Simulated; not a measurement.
BeSe:

```
Se Be
1.0
     0.00000    2.53500    2.53500
     2.53500    0.00000    2.53500
     2.53500    2.53500    0.00000
Se Be
1 1
Direct
  0.75000 0.75000 0.75000
  0.00000 0.00000 0.00000
```

| Property | Result |
| --- | --- |
| Program | unnamed code |
| Task | relaxation of cell and atoms |
| Functional | PBE |
| Potentials or basis | all-electron LAPW, scalar-relativistic |
| Basis error allowed | 0.001 eV/atom |
| k mesh | 9 × 9 × 9 |
| Occupations | fermi-dirac, width 0.05 eV |
| Spin | no spin polarisation |

At the start: volume 16.29 Å³/atom.

Q: Where does the relaxation end?

A: Over 5 steps the energy falls by 16.8 meV/atom and the volume is 17.35 Å³/atom (+6.5 %); space group F-43m (No. 216, to 0.05 Å).

Step by step:
```tsv
step	energy change (eV)	largest force (eV/Å)	volume (Å³)
1	0.0000	0.0000	32.58
2	-0.0317	0.0000	34.17
3	-0.0336	0.0000	34.66
4	-0.0336	0.0000	34.70
5	-0.0336	0.0000	34.70
```

Final structure:
```
CELL_PARAMETERS angstrom
0.00000 2.58881 2.58881
2.58881 0.00000 2.58881
2.58881 2.58881 0.00000
ATOMIC_POSITIONS crystal
Se 0.75000 0.75000 0.75000
Be 0.00000 0.00000 0.00000
```

The PBE cell relaxation behind this (2 atoms in its input) took 54 s (wall time) on one thread of AMD EPYC (Zen 3), with a peak memory of 0.28 GiB. Launch command: `dft run input.yaml --threads 1 --pin off --max-ram 3072MiB --backend cpu --events-out ev --progress --plain --runs-dir out`. The host was shared with other jobs. The program was a development build.
